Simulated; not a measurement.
Runs of the program on EuNi2As2. The structure is tetragonal, space group I4/mmm (No. 139). Conventional cell: a = 4.087 Å, b = 4.087 Å, c = 10.127 Å, α = 90.00°, β = 90.00°, γ = 90.00°. Eu (site symmetry 4/mmm) is surrounded by 8 As at 3.20 Å and 8 Ni at 3.25 Å. As (site symmetry 4mm) has 4 Ni at 2.35 Å as nearest neighbours. Ni (site symmetry -4m2) is surrounded by 4 As at 2.35 Å. The cell is a database's computed one.

| task | level | spin | cell | k mesh | cutoff (eV) | smearing | points for each segment of the path | gap on the mesh (eV) | pressure (GPa) | moment (μB) | relaxed volume (Å³/atom) | largest force (eV/Å) |
| --- | --- | --- | --- | --- | --- | --- | --- | --- | --- | --- | --- | --- |
| relaxation of cell and atoms | revPBE+D3(BJ) | collinear, ferromagnetic start | relaxed | 9 × 9 × 9 | 420 | fermi-dirac 0.05 eV | - | - | 0.0 | 6.75 | 16.02 | - |
| relaxation of cell and atoms | PBEsol+D4 | collinear, ferromagnetic start | relaxed | 9 × 9 × 9 | 420 | fermi-dirac 0.05 eV | - | - | 0.0 | (a) | 15.84 | - |
| band structure | r2SCAN | non-collinear, ferromagnetic start, SOC | as given | 7 × 7 × 7 | 500 | fermi-dirac 0.05 eV | 14 | none | (b) | 6.81 | - | 0.05 |
| relaxation of cell and atoms | PBEsol+D3(BJ) | collinear, ferromagnetic start | relaxed | 9 × 9 × 9 | 420 | fermi-dirac 0.05 eV | - | - | 0.0 | (c) | 15.52 | - |
| relaxation of cell and atoms | RPBE+D4 | collinear, ferromagnetic start | relaxed | 9 × 9 × 9 | 420 | fermi-dirac 0.05 eV | - | - | 0.0 | (d) | 16.49 | - |
| single point | PBE | collinear, ferromagnetic start | as given | 9 × 9 × 9 | 420 | gaussian 0.014 eV | - | none | 1.8 | 6.86 | - | 0.30 |
| relaxation of cell and atoms | PBE+D4 | collinear, ferromagnetic start | relaxed | 9 × 9 × 9 | 420 | fermi-dirac 0.05 eV | - | - | 0.0 | 6.77 | 16.49 | - |
| single point | PBE | collinear, ferromagnetic start | as given | 9 × 9 × 9 | 420 | gaussian 0.013 eV | - | none | 1.8 | 6.86 | - | 0.30 |

Alike in all rows: potentials or basis built-in PAW.

Problem. Fill in the values left out.

Solution. (a) 6.74; (b) -0.5; (c) 6.72; (d) 6.78.

Caveats: without U or exact exchange the f levels are misplaced, which can close gaps and shift moments and volumes; spin-orbit coupling is left out, which moves the levels of the heavy elements (some runs); the plane-wave basis is chosen anew once the cell has moved, so the energies of steps on either side of that aren't comparable (some runs); the PAW data sets come from PBE, with cores solved anew for the run's functional, which leaves a small shift of forces and pressure (some runs); the magnetic or orbital state may not be the lowest (some runs).

A k mesh can miss the band edges, and rows without SOC leave out spin-orbit coupling on As, Eu.

A gap of «none» marks a metal or a gap under the smearing width.

Wall-clock times with 5 atoms in the input: PBE single point (2 runs), 22 to 27 s each; PBEsol+D3(BJ) cell relaxation, 72 s; PBEsol+D4 cell relaxation, 78 s; PBE+D4 cell relaxation, 85 s; revPBE+D3(BJ) cell relaxation, 93 s; RPBE+D4 cell relaxation, 1.8 min; r2SCAN band structure with spin-orbit coupling, 7 min. They ran on 2 threads of Intel Xeon 6975P-C (Granite Rapids) or Intel Xeon Platinum 8375C (Ice Lake). Launch command: `dft run input.yaml --threads 2 --pin off --max-ram 5632MiB --backend cpu --events-out ev --progress --plain --runs-dir out`. Each time covers all that its run computed. The hosts were shared with other jobs. The program was a development build.
